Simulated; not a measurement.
## Generalised stacking fault in In$_{2}$O$_{3}$

Level of theory: DFT r2SCAN, scalar-relativistic, plane waves, PAW. Settings: plane waves to 500 eV, k-mesh 6×6×3 (Γ-centred), Gaussian smearing 0.05 eV. No spin polarisation. Energies are free energies at this smearing, counted from the undisturbed cell; pressure is positive in compression.

The undisturbed cell (relaxed at this level; this form isn't the usual structure):

```
In O
1.0
    -5.50787    0.00000    0.00000
    -2.75394   -4.76996    0.00000
    -2.75394   -1.58999    9.70684
In O
8 12
Direct
  0.32146 0.32146 0.53561
  0.82146 0.82146 0.03561
  0.42854 0.42854 0.21439
  0.92854 0.92854 0.71439
  0.17854 0.17854 0.96439
  0.67854 0.67854 0.46439
  0.07146 0.07146 0.28561
  0.57146 0.57146 0.78561
  0.57843 0.87500 0.87500
  0.07843 0.37500 0.37500
  0.17157 0.57843 0.87500
  0.67157 0.07843 0.37500
  0.87500 0.17157 0.87500
  0.37500 0.67157 0.37500
  0.92157 0.62500 0.62500
  0.42157 0.12500 0.12500
  0.32843 0.92157 0.62500
  0.82843 0.42157 0.12500
  0.62500 0.32843 0.62500
  0.12500 0.82843 0.12500
```

The cut lies on the cell's a–b face, a (0 0 1) plane (indices in the standard cell, whose axes needn't be the Cartesian ones shown) of area 26.27 Å², between layers 0.69 Å apart. Vector c is tilted by f times 1·a + 0·b (length 5.508 Å) with the atoms' Cartesian places fixed: one unrelaxed fault a cell.

```
     f  γ (mJ/m²) shear traction, the slope of γ along the slip (GPa) gap on the mesh (eV)
0.0000          0                                                  0.0                  1.80
0.1000        710                                                 22.9                  1.53
0.2000       2353                                                 37.4                  1.02
0.3000       5090                                                 64.1                  0.48
0.4000       9143                                                 73.9                  0.44
0.5000      11906                                                 20.0                  0.63
0.6000      11898                                                -10.7                  0.72
0.8000       5490                                               -102.4                  1.17
```

Cost: 8 runs of about 57 core-minutes in all, on Arm Neoverse N1 (shared hosts).